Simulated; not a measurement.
# WO2: field gradients as cell or settings change, part 3 of 4

Aim: follow the field gradients at the nuclei of WO2 through further changes. The cell is a measured structure from the Crystallography Open Database (COD). Its positions were relaxed in an earlier run. Planned: denser k-mesh and wider smearing, since the run found no gap; ions relaxed at fixed cell; functional r2SCAN at the relaxed positions; a check of algorithm with kind with precision with symmetry.

DFT, PBE, plane-wave PAW, default files, scalar-relativistic, frozen cores, as far as a step names no other. The steps go on from the part before.

### Step 4. Functional r2SCAN at the relaxed positions

Input file input.yaml:

```yaml
crystal:
  lattice:
    - [5.5769, 0.0, 0.0]
    - [0.0, 4.8986, 0.0]
    - [-2.8900489352, 0.0, 4.8716572655]
  atoms:
    - { symbol: W, position: [0.2304166323, 0.9933541957, 0.0144174713], spin: 2.0 }
    - { symbol: W, position: [0.7695833677, 0.4933541957, 0.4855825287], spin: 2.0 }
    - { symbol: W, position: [0.7695833677, 0.0066458043, 0.9855825287], spin: 2.0 }
    - { symbol: W, position: [0.2304166323, 0.5066458043, 0.5144174713], spin: 2.0 }
    - { symbol: O, position: [0.1134803462, 0.219991887, 0.2350890137] }
    - { symbol: O, position: [0.8865196538, 0.719991887, 0.2649109863] }
    - { symbol: O, position: [0.8865196538, 0.780008113, 0.7649109863] }
    - { symbol: O, position: [0.1134803462, 0.280008113, 0.7350890137] }
    - { symbol: O, position: [0.3906272388, 0.6983194248, 0.2974873927] }
    - { symbol: O, position: [0.6093727612, 0.1983194248, 0.2025126073] }
    - { symbol: O, position: [0.6093727612, 0.3016805752, 0.7025126073] }
    - { symbol: O, position: [0.3906272388, 0.8016805752, 0.7974873927] }
magnetization:
  spin_polarized: true
kpoints:
  mp_grid: { grid: [8, 8, 8] }
scf:
  occupations: { method: fermi_dirac, width: 0.05 }
hamiltonian:
  xc: r2scan
  pseudopotentials: { kind: paw, frozen_core: stored }
output:
  forces: true
  stress: true
  populations: true
  efg: { quadrupole_moments_barn: { O: -0.02558 } }
  write_density: true
  write_potential: true
  elf: true
  volumetric_format: npy
```

On the command line:

```
$ dft run input.yaml --threads 4 --pin off --max-ram 8192MiB --backend cpu --events-out ev --progress --plain --runs-dir out
```

Output:

```text
Warning: RAYON_NUM_THREADS=4 ignored (pool sized by the plan → 4); use --threads N
W: output.efg is read without spin–orbit coupling, which moves field gradients at and beside such atoms by some per cent and up to a factor of two; PAW files take it under magnetization.noncollinear and magnetization.spin_orbit
Engine: dft, x86_64-unknown-linux-gnu
Pseudopotentials: kind: paw
Pseudopotential: W, paw, valence charge 14, recommended cutoff 500 eV (meta_gga), W.paw
Pseudopotential: O, paw, valence charge 6, recommended cutoff 500 eV (meta_gga), O.paw
Functional definition: r2SCAN
  parameter k0 = 0.174
  parameter k1 = 0.065
  parameter a1 = 4.9479
  exchange = r2scan_x(k0 = k0, k1 = k1, a1 = a1)
  correlation = r2scan_c
Crystal: 12 atoms, lattice volume = 133.089 Å³
Basis set: ecut = 500 eV, 3379 PW (Γ), exchange–correlation on 180×144×180 points (64 copies of the dense FFT grid, shifted against one another)
Bands: 68, of which v1, the nominal top of the filled ones, is band 52 counted from 1 (51 counted from 0)
Symmetry: 4 space group operations
Space group: P21/c (ITA 14), of the structure as read, at distance tolerance 5.1e-5 Å
Magnetic group: BNS 14.75 (UNI 82), of the structure as read, at distance tolerance 5.1e-5 Å
k-points: 170 of 512
Non-local potential: W, projectors of the file, l = 0: 3, l = 1: 2, l = 2: 2, l = 3: 1
Non-local potential: O, projectors of the file, l = 0: 2, l = 1: 2, l = 2: 1
PAW form: soft (Blöchl's): semilocal exchange-correlation on the pseudo side does not see the compensation charge
PAW frozen core: W, as the file was generated: the input asks for it (`frozen_core: stored`)
PAW frozen core: O, as the file was generated: the input asks for it (`frozen_core: stored`)
PAW one-centre angular grid: W, 590 points (default); XC on 160 Gauss nodes
PAW one-centre angular grid: O, 302 points (default); XC on 160 Gauss nodes
Initial density: superposition of atomic densities (chi_scale 0.1, normalization cell, long waves kept (reshape's long-wave potential 0.00 eV rms))
Starting moments: Σ|m| = 8 μB on 4 of 12 sites
Initial wavefunctions: pseudopotential atomic-orbital guess
Functional: x = r2scan, c = r2scan; τ floored in thin density (d = 2e-4 eV/Å³)
SCF iter   1: F=—  HF=-46141.485707 eV  |F-HF|=—  |Δ(HF+E_count)|=         —  Δρ=6.46e-2 (↑6.38e-2 ↓6.46e-2)  dr2=1.77e1  dr2_τ=6.77e-1  dr2_m=9.24e-1  M=3.571 μB ∫|m|=4.317 μB  β_m=0.54  ethr=3.10e-3  ⟨swp⟩=6.0  Hψ=88830  notcnv=0  defer=51
Mixer restart at iter 1: flushing history
preconditioner: auto → Kerker (q_TF=auto, 2.618 Å⁻¹)  [metal: Δε(μ)=0.003 eV  Ē_g=13.804 eV  σ=0.050 eV  W_gap=0.02  n_scr=44 (ndim 8)  ℏωp=27.3 eV  f_vac=0.000  D(μ)=4.15/eV (n_scr^D=26)]
spin=Collinear: Kerker preconditioning applied to the charge; magnetization (m = ρ↑ − ρ↓) channel mixes plain (no charge-response kernel on spin).
SCF iter   2: F=—  HF=-46140.371816 eV  |F-HF|=—  |Δ(HF+E_count)|=    1.11e0  Δρ=3.87e-2 (↑3.87e-2 ↓3.65e-2)  dr2=6.11e0  dr2_τ=7.59e-2  dr2_m=2.74e-1  M=3.103 μB ∫|m|=3.791 μB  β_m=1.00  ethr=3.10e-3  ⟨swp⟩=2.2  Hψ=42327  notcnv=0  defer=1989  κ⁻¹=1.0e0(r=1)
SCF iter   3: F=—  HF=-46140.568742 eV  |F-HF|=—  |Δ(HF+E_count)|=   1.97e-1  Δρ=1.98e-2 (↑1.98e-2 ↓1.81e-2)  dr2=9.72e-1  dr2_τ=2.62e-2  dr2_m=4.92e-2  M=1.851 μB ∫|m|=2.494 μB  β_m=1.00  ethr=3.10e-3  ⟨swp⟩=2.6  Hψ=42757  notcnv=0  defer=2005  κ⁻¹=7.4e-2(r=2)
SCF iter   4: F=—  HF=-46141.206312 eV  |F-HF|=—  |Δ(HF+E_count)|=   6.38e-1  Δρ=1.37e-2 (↑1.37e-2 ↓1.34e-2)  dr2=5.30e-1  dr2_τ=1.21e-2  dr2_m=2.17e-2  M=1.004 μB ∫|m|=1.671 μB  β_m=0.30  ethr=9.35e-4  ⟨swp⟩=2.0  Hψ=28477  notcnv=0  defer=1994  κ⁻¹=6.6e-3(r=3)
SCF iter   5: F=—  HF=-46142.075339 eV  |F-HF|=—  |Δ(HF+E_count)|=   8.69e-1  Δρ=5.90e-3 (↑5.90e-3 ↓4.40e-3)  dr2=7.26e-2  dr2_τ=3.23e-3  dr2_m=2.19e-2  M=-0.009 μB ∫|m|=0.462 μB  β_m=0.30  ethr=5.10e-4  ⟨swp⟩=2.6  Hψ=44738  notcnv=0  defer=1994  κ⁻¹=9.8e-4(r=4)
SCF iter   6: F=—  HF=-46142.235854 eV  |F-HF|=—  |Δ(HF+E_count)|=         —  Δρ=3.76e-3 (↑3.76e-3 ↓3.64e-3)  dr2=4.96e-2  dr2_τ=2.43e-3  dr2_m=1.07e-2  M=-0.117 μB ∫|m|=0.223 μB  β_m=1.00  ethr=6.98e-5  ⟨swp⟩=3.1  Hψ=43551  notcnv=0  defer=2725
Mixer restart at iter 6: flushing history
SCF iter   7: F=—  HF=-46142.228720 eV  |F-HF|=—  |Δ(HF+E_count)|=   7.13e-3  Δρ=2.42e-3 (↑2.42e-3 ↓1.81e-3)  dr2=3.57e-2  dr2_τ=2.28e-4  dr2_m=1.34e-3  M=-0.083 μB ∫|m|=0.110 μB  β_m=0.63  ethr=4.77e-5  ⟨swp⟩=2.0  Hψ=25460  notcnv=0  defer=2721  κ⁻¹=1.0e0(r=1)
SCF iter   8: F=—  HF=-46142.212310 eV  |F-HF|=—  |Δ(HF+E_count)|=   1.64e-2  Δρ=1.58e-3 (↑1.58e-3 ↓1.26e-3)  dr2=1.78e-2  dr2_τ=7.44e-5  dr2_m=5.79e-4  M=-0.039 μB ∫|m|=0.081 μB  β_m=0.58  ethr=3.43e-5  ⟨swp⟩=2.8  Hψ=38185  notcnv=0  defer=2721  κ⁻¹=1.1e-1(r=2)
[... 3 lines left out ...]
SCF iter  12: F=—  HF=-46142.210591 eV  |F-HF|=—  |Δ(HF+E_count)|=   1.35e-4  Δρ=1.90e-4 (↑1.02e-4 ↓1.90e-4)  dr2=6.93e-5  dr2_τ=8.37e-7  dr2_m=1.27e-5  M=0.005 μB ∫|m|=0.023 μB  β_m=0.30  ethr=1.46e-7  ⟨swp⟩=2.0  Hψ=37379  notcnv=0  defer=2718  κ⁻¹=6.0e-4(r=6)
SCF iter  13: F=—  HF=-46142.210708 eV  |F-HF|=—  |Δ(HF+E_count)|=   1.17e-4  Δρ=1.40e-4 (↑9.68e-5 ↓1.40e-4)  dr2=1.53e-5  dr2_τ=3.24e-7  dr2_m=1.47e-5  M=-0.002 μB ∫|m|=0.011 μB  β_m=0.32  ethr=6.66e-8  ⟨swp⟩=2.0  Hψ=39113  notcnv=0  defer=2718  κ⁻¹=4.5e-5(r=7)
SCF iter  14: F=—  HF=-46142.210711 eV  |F-HF|=—  |Δ(HF+E_count)|=   2.98e-6  Δρ=4.93e-5 (↑3.80e-5 ↓4.93e-5)  dr2=2.60e-6  dr2_τ=6.78e-8  dr2_m=1.91e-6  M=-0.000 μB ∫|m|=0.004 μB  β_m=0.30  ethr=1.47e-8  ⟨swp⟩=2.0  Hψ=40851  notcnv=0  defer=2718  κ⁻¹=1.4e-5(r=8)
SCF iter  15: F=—  HF=-46142.210718 eV  |F-HF|=—  |Δ(HF+E_count)|=   6.96e-6  Δρ=2.22e-5 (↑2.12e-5 ↓2.22e-5)  dr2=5.33e-7  dr2_τ=1.15e-8  dr2_m=5.05e-7  M=0.000 μB ∫|m|=0.001 μB  β_m=0.30  ethr=2.50e-9  ⟨swp⟩=2.0  Hψ=40988  notcnv=0  defer=2718  κ⁻¹=1.2e-5(r=8)
SCF iter  16: F=—  HF=-46142.210714 eV  |F-HF|=—  |Δ(HF+E_count)|=   4.15e-6  Δρ=7.65e-6 (↑7.65e-6 ↓7.48e-6)  dr2=2.04e-7  dr2_τ=2.26e-9  dr2_m=4.17e-8  M=0.000 μB ∫|m|=0.001 μB  β_m=0.35  ethr=5.12e-10  ⟨swp⟩=2.0  Hψ=39465  notcnv=0  defer=2718  κ⁻¹=3.4e-6(r=8)
SCF iter  17: F=—  HF=-46142.210714 eV  |F-HF|=—  |Δ(HF+E_count)|=   3.77e-8  Δρ=5.60e-6 (↑5.09e-6 ↓5.60e-6)  dr2=1.09e-7  dr2_τ=1.11e-9  dr2_m=2.08e-8  M=0.000 μB ∫|m|=0.000 μB  β_m=0.30  ethr=1.96e-10  ⟨swp⟩=2.3  Hψ=38750  notcnv=0  defer=2718  κ⁻¹=4.9e-6(r=8)
SCF iter  18: F=—  HF=-46142.210714 eV  |F-HF|=—  |Δ(HF+E_count)|=   6.80e-8  Δρ=2.84e-6 (↑2.84e-6 ↓2.17e-6)  dr2=1.85e-8  dr2_τ=1.94e-10  dr2_m=5.27e-9  M=-0.000 μB ∫|m|=0.000 μB  β_m=0.30  ethr=1.04e-10  ⟨swp⟩=2.0  Hψ=35381  notcnv=0  defer=2718  κ⁻¹=1.8e-6(r=8)
SCF iter  19: F=—  HF=-46142.210714 eV  |F-HF|=—  |Δ(HF+E_count)|=   1.28e-8  Δρ=1.40e-6 (↑1.40e-6 ↓1.16e-6)  dr2=4.92e-9  dr2_τ=9.90e-11  dr2_m=1.32e-9  M=-0.000 μB ∫|m|=0.000 μB  β_m=0.88  ethr=1.78e-11  ⟨swp⟩=2.0  Hψ=39454  notcnv=0  defer=2718  κ⁻¹=6.9e-6(r=8)
SCF iter  20: F=—  HF=-46142.210714 eV  |F-HF|=—  |Δ(HF+E_count)|=   1.11e-8  Δρ=5.88e-7 (↑5.31e-7 ↓5.88e-7)  dr2=1.45e-9  dr2_τ=1.85e-11  dr2_m=1.73e-10  M=-0.000 μB ∫|m|=0.000 μB  β_m=0.71  ethr=4.73e-12  ⟨swp⟩=2.0  Hψ=39462  notcnv=0  defer=2718  κ⁻¹=1.4e-5(r=8)
SCF iter  21: F=-46142.210714 eV  HF=-46142.210714 eV  |F-HF|=8.73e-10  |Δ(HF+E_count)|=   1.74e-9  Δρ=3.65e-7 (↑3.08e-7 ↓3.65e-7)  dr2=4.47e-10  dr2_τ=4.73e-12  dr2_m=4.09e-11  M=-0.000 μB ∫|m|=0.000 μB  ethr=1.39e-12  ⟨swp⟩=13.3  Hψ=152937  notcnv=0
SCF 1 converged in 21 iterations: F = -46142.210714 eV  dr2 = 4.47e-10
WARN: the starting moments were not kept: the SCF closed with an absolute magnetisation of 2.0e-5 μB, where they sum to 8 μB in size (4 sites). That is at most 0.1 of that sum. Measured as dr2_m measures the in/out step, that magnetisation stands 3.5e-11 eV from none, at or under the dr2_threshold of 1.0e-7 eV: it is no larger than a step whose dr2_m would equal this threshold. The system may hold no moment; this SCF shows only that its start led to no more than that. To try another start: raise the starting moments (crystal.atoms[].spin, magnetization.per_species, magnetization.initial_magnetization, or on a non-collinear deck that types none of these the spinor_matrix: blocks that start its atoms; where the total moment is fixed, keep their sum and leave initial_magnetization as it is; typed ones take the place of any that the run laid by itself, positive ones on a crystal's lanthanoids without a Hubbard term where scf.initial_density.shell_occupations: [] is typed) or, if the notice of its spin-set hold's release reads "site moments contracting" or "site moments show no strong build", lengthen the hold (scf.mixing.spin_hold: { on: { confirm: 4 } }). Each may lead to a state that holds a moment. A second SCF, from the converged charge density, with the starting moments and any scf.initial_density.shell_occupations laid on it anew, would have followed, and was not run: the deck does not ask for one (magnetization.retry_lost_moments is false, the default). To let it run, set magnetization.retry_lost_moments: true and run the deck again, where that key's refused combinations let it; where memory then withholds it, that run's warning says so.
this state was not tested for a lower state beside it, because the mixer in use, unlike msr1, does not test its closes by its own steps (another_mixer; see scf.mixing.algorithm and scf.lower_state_search)
SCF converged after 21 iterations
Magnetization: -0.0000 μB (52.0000 up, 52.0000 down)
Absolute magnetization: 0.0000 μB (∫|ρ↑−ρ↓|, with the PAW one-centre terms)
Spin contamination: 0.0000 ħ² per cell (⟨S²⟩ above its minimum at these occupations)
Per-site moments (μB) at R_I (Å): [(-3.4352612716479543e-7, 0.8091319291827308), (-3.43526127135853e-7, 0.8091319291827308), (-3.4352612718801864e-7, 0.8091319291827308), (-3.435261271963396e-7, 0.8091319291827308), (1.3067769663824718e-6, 0.8091319291827308), (1.3067769662793297e-6, 0.8091319291827308), (1.3067769663486017e-6, 0.8091319291827308), (1.3067769663402864e-6, 0.8091319291827308), (-3.333432799827332e-7, 0.8246026623565533), (-3.3334327992213494e-7, 0.8246026623565533), (-3.333432799202906e-7, 0.8246026623565532), (-3.3334328001324175e-7, 0.8246026623565533)]
Free energy (F): -46142.210714 eV
Harris-Foulkes:  -46142.210714 eV  (|F-HF|=8.73e-10)
Internal energy: -46142.197644 eV  (E = F + TS)
E sigma→0 (E₀):  -46142.204179 eV
Entropy (-TS):   -0.013069 eV (-1.089 meV/atom)
Fermi energy:    14.301967 eV
--- Per-component energies (eV) ---
  E_band       = -780.371291
  E_kinetic    = 3219.325077
  E_local      = -6273.564295  (includes V_loc(G=0)·N_el)
  E_nonlocal   = 380.369766
  E_hartree    = 2247.091508
  E_xc         = -1579.861155
  E_vxc        = -1877.170483  (∫ρ·V_xc dr)
  E_paw        = -35653.897226  (= ΣΔE_a)
  E_vpaw       = -829.557329  (= ΣTr[D̂ρ^β])
  E_aug_tail   = 0.008028  (compensation charges beyond the density's cutoff)
  E_vtau       = 106.034818  (kinetic-family band-sum trace: ∫τ·v_τ [+ j·A + Jᵃ·Aᵃ] dr)
  E_ewald      = -8481.669346
  E_smearing   = -0.013069  (= −TS)
  E_closure    = -0.000000  (closes the sum)
  Σ components = -46142.210714   (vs F -46142.210714, Δ=0.00e0)
--- Forces (eV/Å), atoms counted from 1 ---
  atom   1  W     -0.55772144     0.03302835    -0.08617967
  atom   2  W      0.55772144     0.03302835     0.08617967
  atom   3  W      0.55772144    -0.03302835     0.08617967
  atom   4  W     -0.55772144    -0.03302835    -0.08617967
  atom   5  O     -0.00330718     0.03673652     0.03234732
  atom   6  O      0.00330718     0.03673652    -0.03234732
  atom   7  O      0.00330718    -0.03673652    -0.03234732
  atom   8  O     -0.00330718    -0.03673652     0.03234732
  atom   9  O     -0.00279001    -0.02467648     0.02951062
  atom  10  O      0.00279001    -0.02467648    -0.02951062
  atom  11  O      0.00279001     0.02467648    -0.02951062
  atom  12  O     -0.00279001     0.02467648     0.02951062
  max |Σ_I F_I| component: 1.73e-17 eV/Å
--- Stress (GPa, compression-positive) ---
       -2.956706      -0.000000      -0.202962
       -0.000000       0.649748      -0.000000
       -0.202962      -0.000000       0.620549
  P = ⅓ Tr σ = -0.5621 GPa (-5.621 kbar)
--- PAW observables at the nuclei: V_zz in 10²¹ V/m², potentials from the cell's mean, atoms counted from 1 ---
  atom   1  W  V_zz =    +6.884259   η = 0.5722   by run symmetry: allowed
            electrostatic potential = -14808.682372 V   contact ρ = 8817955.672413 e/Å³   contact ρ_s (e/Å³): all electrons -0.000021, valence -0.000018
  atom   2  W  V_zz =    +6.884259   η = 0.5722   by run symmetry: allowed
            electrostatic potential = -14808.682372 V   contact ρ = 8817955.672413 e/Å³   contact ρ_s (e/Å³): all electrons -0.000021, valence -0.000018
  atom   3  W  V_zz =    +6.884259   η = 0.5722   by run symmetry: allowed
            electrostatic potential = -14808.682372 V   contact ρ = 8817955.672413 e/Å³   contact ρ_s (e/Å³): all electrons -0.000021, valence -0.000018
  atom   4  W  V_zz =    +6.884259   η = 0.5722   by run symmetry: allowed
            electrostatic potential = -14808.682372 V   contact ρ = 8817955.672413 e/Å³   contact ρ_s (e/Å³): all electrons -0.000021, valence -0.000018
  atom   5  O  V_zz =    +3.475994   η = 0.6928   by run symmetry: allowed   C_q = -2.1500 MHz
            electrostatic potential = -629.757957 V   contact ρ = 2151.559518 e/Å³   contact ρ_s (e/Å³): all electrons -0.000075, valence -0.000065
  atom   6  O  V_zz =    +3.475994   η = 0.6928   by run symmetry: allowed   C_q = -2.1500 MHz
            electrostatic potential = -629.757957 V   contact ρ = 2151.559518 e/Å³   contact ρ_s (e/Å³): all electrons -0.000075, valence -0.000065
  atom   7  O  V_zz =    +3.475994   η = 0.6928   by run symmetry: allowed   C_q = -2.1500 MHz
            electrostatic potential = -629.757957 V   contact ρ = 2151.559518 e/Å³   contact ρ_s (e/Å³): all electrons -0.000075, valence -0.000065
  atom   8  O  V_zz =    +3.475994   η = 0.6928   by run symmetry: allowed   C_q = -2.1500 MHz
            electrostatic potential = -629.757957 V   contact ρ = 2151.559518 e/Å³   contact ρ_s (e/Å³): all electrons -0.000075, valence -0.000065
  atom   9  O  V_zz =    -2.934610   η = 0.7573   by run symmetry: allowed   C_q = +1.8151 MHz
            electrostatic potential = -630.107009 V   contact ρ = 2151.263679 e/Å³   contact ρ_s (e/Å³): all electrons -0.000008, valence -0.000009
  atom  10  O  V_zz =    -2.934610   η = 0.7573   by run symmetry: allowed   C_q = +1.8151 MHz
            electrostatic potential = -630.107009 V   contact ρ = 2151.263679 e/Å³   contact ρ_s (e/Å³): all electrons -0.000008, valence -0.000009
  atom  11  O  V_zz =    -2.934610   η = 0.7573   by run symmetry: allowed   C_q = +1.8151 MHz
            electrostatic potential = -630.107009 V   contact ρ = 2151.263679 e/Å³   contact ρ_s (e/Å³): all electrons -0.000008, valence -0.000009
  atom  12  O  V_zz =    -2.934610   η = 0.7573   by run symmetry: allowed   C_q = +1.8151 MHz
            electrostatic potential = -630.107009 V   contact ρ = 2151.263679 e/Å³   contact ρ_s (e/Å³): all electrons -0.000008, valence -0.000009
--- Band table (eV; the first three rows and the last of 340) ---
  k-point 0 ↑: bands = ["-63.2025", "-63.1983", "-63.0942", "-63.0940", "-27.3331", "-27.3285", "-27.0063", "-27.0048", "-26.8573", "-26.8560", "-26.8184", "-26.8124", "-26.6733", "-26.6722", "-26.0612", "-26.0371", "-8.3479", "-7.4301", "-7.4103", "-7.3620", "-6.3295", "-6.3171", "-6.2331", "-6.1448", "4.3725", "4.7696", "5.2345", "5.2740", "5.3206", "5.3280", "5.5283", "7.5917", "7.6609", "7.8401", "8.0182", "8.2854", "8.3993", "8.6936", "8.6970", "8.7309", "8.7965", "9.5008", "9.7698", "10.0323", "10.1893", "10.2022", "10.4343", "11.0790", "11.8765", "12.1719", "13.0871", "13.1041", "14.0120", "15.6501", "15.7731", "15.8732", "15.9245", "17.7996", "17.9418", "18.0228", "18.1401", "18.1943", "18.3312", "18.3486", "20.2057", "20.2575", "21.9312", "22.0154"]
[... 3 lines left out ...]
--- Löwdin populations: 12 sites ---
  site symbol       q [e]    m [muB]
     0      W     12.5425    -0.0000
     1      W     12.5425    -0.0000
     2      W     12.5425    -0.0000
     3      W     12.5425    -0.0000
     4      O      6.6240     0.0000
     5      O      6.6240     0.0000
     6      O      6.6240     0.0000
     7      O      6.6240     0.0000
     8      O      6.7205    -0.0000
     9      O      6.7205    -0.0000
    10      O      6.7205    -0.0000
    11      O      6.7205    -0.0000
  spilling = 0.004344 (of n_electrons = 104.000000)
```

Wall time 2.4 min (4 threads of Intel Xeon 6975P-C (Granite Rapids), shared host); peak memory 2.7 GiB.

State: no gap over 0.1 eV on the mesh, largest force 0.565 eV/Å, pressure -0.6 GPa.

What changed since step 3 (V_zz in 10²¹ V/m²):

```tsv
site	atoms	V_zz, PBE, rigid cores	V_zz, r2SCAN, rigid cores	η, PBE, rigid cores	η, r2SCAN, rigid cores
W	1, 2, 3, …	6.28	6.88	0.70	0.57
O5	5, 6, 7, …	3.46	3.48	0.58	0.69
O9	9, 10, 11, …	-2.93	-2.93	0.72	0.76
```

The sizes of the gradients above 0.15 moved by 0.6 % in the median, 10 % at the site that moves most (small gradients counted from 0.15; W, 6.28 to 6.88). The cutoff follows the datasets, from 420 to 500 eV. With rigid cores the core electrons don't respond to the crystal's field.

Density in a lattice plane of the grid's cell (edges 5.58 and 5.66 Å, at 0.007 of the third edge), which holds W.

Values in e/Å³, 12 rows by 12 columns:
```
0.64 2.38 4.59 3.49 0.82 0.28 0.28 1.12 4.55 5.10 3.20 0.78
0.39 0.80 0.99 0.44 0.31 0.33 0.32 0.73 2.00 1.58 0.52 0.37
0.20 0.22 0.20 0.19 0.26 0.25 0.19 0.24 0.29 0.23 0.24 0.23
0.09 0.10 0.09 0.11 0.13 0.10 0.09 0.10 0.10 0.11 0.13 0.11
0.04 0.04 0.04 0.05 0.04 0.04 0.04 0.05 0.04 0.05 0.05 0.04
0.02 0.02 0.03 0.03 0.03 0.03 0.03 0.03 0.03 0.03 0.03 0.02
0.04 0.04 0.06 0.06 0.05 0.04 0.04 0.04 0.05 0.05 0.04 0.04
0.09 0.13 0.16 0.13 0.10 0.09 0.09 0.12 0.16 0.13 0.09 0.09
0.22 0.29 0.29 0.25 0.28 0.23 0.21 0.33 0.34 0.21 0.19 0.21
0.42 0.42 0.53 1.57 1.99 0.73 0.37 0.44 0.37 0.45 1.00 0.81
0.64 0.77 3.12 5.11 4.48 1.10 0.32 0.32 0.84 3.51 4.65 2.38
0.74 2.19 5.06 4.47 3.71 0.52 0.21 0.52 3.74 4.41 5.05 2.21
```
Columns run along the first of these edges and rows up along the second, over one cell in 12 and 12 even steps from the bottom left corner. Atoms in the plane (fractional): W at (0.23, 0.01), W at (0.77, 0.99).

ELF in the same plane.

Ten even steps from ' ' (0.01) to '@' (0.75):
```
**++%%@@##++%%@@##--........==%%@@++..==%%%%****
--==##@@@@@@%%++::::::::::::++%%@@%%%%@@##====++
::::==****++::..::======::..--**%%@@%%++::::----
......::::....::==****==::..::--====::..::----::
..............--++**++--................::----::
  ......    ..--====--..  ........  ..::--::::..
  ....      ..::::....      ..      ........    
                                                
                                                
                                                
                                                
        ......                  ......          
    ..::--::....            ..::----::..        
....::====--::........  ..::==++++==::..  ....  
..::====--::............::==**##**==::..........
..--==--::..::==++--....--++####++--....::::....
::----::::++%%@@%%**--..--++**++--::::++****==::
--==--==**@@%%%%@@%%==::::----::::==%%@@@@@@##--
++++++##%%==::++@@%%==........--**@@##++##%%##++
****##@@++  ..##@@##::..  ..::##@@##..  ++@@##**
```
Columns run along the first of these edges and rows up along the second, over one cell in 24 and 20 even steps from the bottom left corner. Atoms in the plane (fractional): W at (0.23, 0.01), W at (0.77, 0.99).

Both are smooth fields of the valence electrons: close to the nuclei they are not physical.

The highest ELF values outside the cores: 0.84 in the shell around O, 0.6 Å from O; 0.84 beside O, off the lines to its neighbours, 0.6 Å from O; 0.83 on the O–W line, 0.7 Å from O.

(Continued in part 4 of 4.)
